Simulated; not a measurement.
Straining CaGaSi

The calculation used DFT PBE, scalar-relativistic, plane waves, PAW. Settings: 420 eV cutoff, 12×12×10 k-mesh, Gaussian smearing of 0.10 eV, no spin polarisation.

Reference structure (relaxed):

```xyz
3
Lattice="4.1493 0.0000 0.0000 -2.0746 3.5934 0.0000 0.0000 0.0000 4.3648" Properties=species:S:1:pos:R:3 pbc="T T T"
Ca    2.0746    1.1978    0.0000
Ga    0.0000    0.0000    2.1824
Si    0.0000    2.3956    2.1824
```

Deformation: biaxial strain in the a-b plane, with the length and tilt of c and the atoms relaxed, all within the symmetry that the strain leaves. Energies are extrapolated to zero smearing.

```csv
strain (%),ΔE (meV/atom),a (Å),b (Å),c (Å)
-4.5,59.5,3.963,3.963,4.475
-3.0,25.3,4.025,4.025,4.441
-1.5,6.2,4.087,4.087,4.401
+0.0,0.0,4.149,4.149,4.365
+1.5,5.4,4.212,4.212,4.337
+3.0,20.3,4.274,4.274,4.312
+4.5,43.6,4.336,4.336,4.292
```

What stiffness (1/V) d²E/dε² at zero strain does a cubic fit over all points give?

A cubic fit gives (1/V) d²E/dε² = 376 GPa at zero strain (twice the biaxial modulus).

How does the free axis c answer a small strain?

Between the innermost points its strain is -0.49 times the applied one.

Wall-clock times with 3 atoms in the input, where recorded: PBE single point, 9.4 s; PBE cell relaxation (6 runs), 27 to 35 s each. They ran on one thread (processor not recorded). The times give a sense of scale, and aren't a controlled comparison. The program was a development build.
